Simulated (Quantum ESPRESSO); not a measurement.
## ThSi2 in Quantum ESPRESSO: convergence with k mesh

Input of the first run (k mesh 1 × 1 × 1); the others differ in this setting and in those tied to it:

Contents of pw.in:

```
&CONTROL
  calculation = 'scf'
  prefix = 'pwscf'
  outdir = './tmp'
  pseudo_dir = './pseudo'
  tprnfor = .true.
  tstress = .true.
  disk_io = 'nowf'
/
&SYSTEM
  ibrav = 0
  nat = 3
  ntyp = 2
  ecutwfc = 70
  nbnd = 22
  occupations = 'smearing'
  smearing = 'fd'
  degauss = 0.00999582
/
&ELECTRONS
  conv_thr = 6d-10
  electron_maxstep = 120
  mixing_beta = 0.5
/
ATOMIC_SPECIES
Th   232.0377 Th.upf
Si    28.0850 Si.upf
CELL_PARAMETERS angstrom
   3.9850000000    0.0000000000    0.0000000000
  -1.9925000000    3.4511112341    0.0000000000
   0.0000000000    0.0000000000    4.2200000000
ATOMIC_POSITIONS crystal
Th     0.0000000000    0.0000000000    0.0000000000
Si     0.6666666667    0.3333333333    0.5000000000
Si     0.3333333333    0.6666666667    0.5000000000
K_POINTS automatic
1 1 1 0 0 0
```

Potentials or basis: unnamed-code NC SR PBE actinides with PseudoDojo.

Run with:

```console
$ OMP_NUM_THREADS=1 mpirun -n 2 pw.x -in pw.in > pw.out
```

Hardware: 2 MPI ranks on Arm Neoverse V2, with other jobs on the host.

| k mesh | energy less the tightest run, at zero smearing (meV/atom) | pressure (GPa) | gap on the mesh (eV) | SCF cycles | CPU time (s) |
| --- | --- | --- | --- | --- | --- |
| 1 × 1 × 1 | 2338.14 | 27.24 | 1.115 | 16 | 5.4 |
| 2 × 2 × 2 | 6.94 | 8.11 | - | 11 | 10 |
| 4 × 4 × 3 | -31.79 | 7.70 | 0.000 | 10 | 17 |
| 5 × 5 × 4 | -9.06 | 6.74 | 0.000 | 10 | 29 |
| 6 × 6 × 4 | 3.69 | 6.87 | 0.000 | 10 | 38 |
| 7 × 7 × 5 | 7.58 | 7.32 | 0.000 | 10 | 43 |
| 8 × 8 × 6 | -2.76 | 7.08 | 0.000 | 10 | 71 |
| 10 × 10 × 7 | 0.21 | 7.18 | 0.000 | 10 | 100 |
| 11 × 11 × 8 | 0.00 | 7.13 | 0.000 | 10 | 130 |

Against the tightest run, the energy stays within 1 meV/atom from 10 × 10 × 7 on; the pressure stays within 0.1 GPa from 8 × 8 × 6 on; the gap on the mesh stays within 0.01 eV from 4 × 4 × 3 on. Meshes of other sizes hit other points, so gaps and Fermi surfaces needn't settle smoothly. The tightest run that finished is the yardstick and may itself not be fully converged.

Caveat, for the tightest run too: spin-orbit coupling is left out, which moves the levels of the heavy elements.

The version of Quantum ESPRESSO was 7.5.
